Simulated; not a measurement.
Level of theory: DFT PBE, scalar-relativistic, plane waves, PAW.

Structure of HfRu:

```
CELL_PARAMETERS angstrom
3.24817 0.00000 0.00000
0.00000 3.24817 0.00000
0.00000 0.00000 3.24817
ATOMIC_POSITIONS crystal
Hf 0.00000 0.00000 0.00000
Ru 0.50000 0.50000 0.50000
```

Cutoff 420 eV; k points 14×14×14 on the computed 2-atom cell (Γ-centred); Gaussian smearing, width 0.10 eV; no spin polarisation.

Levels along Γ–X–M–Γ–R–X | R–M, in eV from the Fermi level, sorted by energy at each point. Points in fractions of the primitive reciprocal vectors: Γ (0.000 0.000 0.000), X (0.000 0.500 0.000), M (0.500 0.500 0.000), R (0.500 0.500 0.500).
```csv
point,"k (1/Å, with 2π)",band 18,band 19,band 20,band 21,band 22,band 23,band 24
Γ,0.000,-4.86,-1.65,-1.65,-1.65,2.03,2.03,5.53
-,0.138,-4.78,-1.66,-1.66,-1.61,1.91,2.07,5.05
-,0.276,-4.56,-1.69,-1.69,-1.53,1.56,2.17,4.16
-,0.414,-4.24,-1.73,-1.73,-1.40,1.05,2.24,3.28
-,0.553,-3.90,-1.76,-1.76,-1.24,0.44,2.11,2.52
-,0.691,-3.67,-1.78,-1.78,-1.08,-0.18,1.70,1.94
-,0.829,-3.34,-1.78,-1.78,-0.97,-0.69,1.27,1.56
X,0.967,-3.18,-1.78,-1.78,-0.92,-0.90,1.09,1.44
-,1.105,-3.16,-1.88,-1.86,-1.15,-0.59,0.90,1.70
-,1.244,-3.00,-2.08,-1.83,-1.63,0.05,0.68,2.06
-,1.382,-2.58,-2.37,-2.12,-1.43,0.56,0.79,2.31
-,1.520,-2.67,-2.55,-1.95,-0.73,0.50,1.53,2.35
-,1.658,-2.91,-2.87,-1.19,0.09,0.49,2.10,2.20
-,1.796,-3.07,-3.06,-0.42,0.53,0.82,1.59,2.63
M,1.934,-3.13,-3.13,-0.02,0.68,1.14,1.14,2.76
-,2.130,-3.06,-2.95,-0.65,0.01,1.20,1.55,2.53
-,2.325,-2.87,-2.46,-1.69,-1.10,1.05,1.96,2.00
-,2.521,-2.71,-2.59,-1.85,-1.79,1.01,1.59,2.08
-,2.716,-3.60,-2.26,-1.95,-1.30,1.44,1.66,2.07
-,2.911,-4.28,-1.95,-1.78,-1.30,1.59,2.05,3.00
-,3.107,-4.72,-1.73,-1.67,-1.53,1.88,2.04,4.61
Γ,3.302,-4.86,-1.65,-1.65,-1.65,2.03,2.03,5.53
-,3.542,-4.67,-1.74,-1.74,-1.46,1.93,1.93,3.96
-,3.781,-4.13,-2.04,-2.04,-1.32,1.84,1.84,2.26
-,4.020,-3.40,-2.47,-2.47,-2.19,1.95,1.95,2.62
-,4.260,-2.84,-2.84,-2.69,-2.69,1.70,1.70,3.33
-,4.499,-3.02,-2.57,-2.19,-2.19,0.97,0.97,4.34
-,4.738,-3.02,-1.91,-1.91,-1.90,0.32,0.32,5.52
R,4.977,-2.98,-1.82,-1.82,-1.82,0.05,0.05,6.14
-,5.173,-2.98,-2.02,-1.94,-1.59,0.13,0.31,5.54
-,5.368,-2.98,-2.41,-2.17,-1.28,0.30,0.81,4.36
-,5.564,-2.94,-2.75,-2.32,-1.19,0.47,1.26,3.06
-,5.759,-2.99,-2.80,-2.28,-1.34,0.63,1.50,1.79
-,5.954,-3.12,-2.53,-1.93,-1.57,0.63,0.77,1.54
-,6.150,-3.17,-2.12,-1.73,-1.33,-0.36,0.90,1.48
X,6.345,-3.18,-1.78,-1.78,-0.92,-0.90,1.09,1.44
R,6.345,-2.98,-1.82,-1.82,-1.82,0.05,0.05,6.14
-,6.483,-3.02,-2.12,-1.67,-1.67,0.05,0.21,5.72
-,6.622,-3.09,-2.76,-1.30,-1.30,0.04,0.46,4.90
-,6.760,-3.15,-3.15,-0.79,-0.79,0.03,0.62,4.12
-,6.898,-3.16,-3.16,-0.19,-0.19,0.01,0.69,3.51
-,7.036,-3.15,-3.15,-0.01,0.42,0.42,0.70,3.08
-,7.174,-3.13,-3.13,-0.01,0.69,0.93,0.93,2.84
M,7.312,-3.13,-3.13,-0.02,0.68,1.14,1.14,2.76
```

Spin-orbit coupling is left out, which matters for the bands of heavy elements.

Cost: 1 run of about 0.42 core-minutes, on Arm Neoverse V1 (shared hosts).